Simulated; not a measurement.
# BeCo: how the settings move a single-point run

How sensitive is a single-point run of BeCo to its settings? A reference run comes first, then one run with altered input.

Program: an electronic-structure code. Level of theory: reference: DFT, PBE, PAW with the program's default frozen-core files, scalar-relativistic. These are calculated values, not measurements.

## 1. Starting point

It takes space group Pm-3m (No. 221, cubic). Conventional cell: a = 2.378 Å, b = 2.378 Å, c = 2.378 Å, α = 90.00°, β = 90.00°, γ = 90.00°. Be (site symmetry m-3m) has 8 Co at 2.06 Å as nearest neighbours. Around Co (site symmetry m-3m) lie 8 Be at 2.06 Å.

As a file:

```
CELL_PARAMETERS angstrom
2.37818 0.00000 0.00000
0.00000 2.37818 0.00000
0.00000 0.00000 2.37818
ATOMIC_POSITIONS crystal
Be 0.00000 0.00000 0.00000
Co 0.50000 0.50000 0.50000
```

## 2. Reference

The input, input.yaml:

```yaml
crystal:
  lattice:
    - [2.3781848536, 0.0, 0.0]
    - [0.0, 2.3781848536, 0.0]
    - [0.0, 0.0, 2.3781848536]
  atoms:
    - { symbol: Be, position: [0.0, 0.0, 0.0] }
    - { symbol: Co, position: [0.5, 0.5, 0.5] }
kpoints:
  mp_grid: { grid: [13, 13, 13] }
scf:
  occupations: { method: fermi_dirac, width: 0.05 }
hamiltonian:
  xc: pbe
  pseudopotentials: { kind: paw }
output:
  forces: true
  stress: true
  eigenvalues: true
```

The run is started by

```
dft run input.yaml --threads 1 --pin off --max-ram 3072MiB --backend cpu --events-out ev --progress --plain --runs-dir out
```

## 3. Changed: xc r2scan

Edit input.yaml of step 2 so:

```diff
@@ -13,3 +13,3 @@
 hamiltonian:
-  xc: pbe
+  xc: r2scan
   pseudopotentials: { kind: paw }
```

Before running it: what results should come out? Wanted: for each run, ending; energy change; pressure; gap; force.

**Answer**, as computed:

| run | ending | energy change | pressure (GPa) | gap (eV) | force (eV/Å) | cycles | time |
| --- | --- | --- | --- | --- | --- | --- | --- |
| reference | converged | - | 87.7 | 0.00 | 0.00 | 6 | 1.1 s |
| 1: xc r2scan | converged | not comparable | 80.6 | 0.00 | 0.00 | 9 | 3.5 s |

Residual by cycle in the longest SCF loop of each run; runs are numbered as in the table. The quantity is the density residual dr2, in eV.

```
cycle  reference    run 1
    1    0.00152   0.0234
    2     7.9e-4   9.6e-4
    3     1.7e-5  0.00326
    4     8.0e-7   8.9e-4
    5     3.0e-8   9.2e-5
    6    8.1e-10   7.5e-6
    7          -   2.1e-7
    8          -   1.2e-7
    9          -   1.5e-9
```

What this shows: After a change of functional the difference of the totals has no physical meaning; the pressure goes from 87.7 to 80.6 GPa. At this fixed cell a lower pressure means that this functional prefers a smaller volume than the reference. Cost: 9 SCF cycles against 6, 3.5 s against 1.1 s. The structure is not at rest: the sound run finds 88 GPa, so these are no properties of the relaxed crystal. The reference has no spin polarisation; with Co present, a magnetic state may lie lower.

Hardware for the timed runs behind this: one thread of Arm Neoverse V1. The hosts were shared with other jobs. The program was a development build.
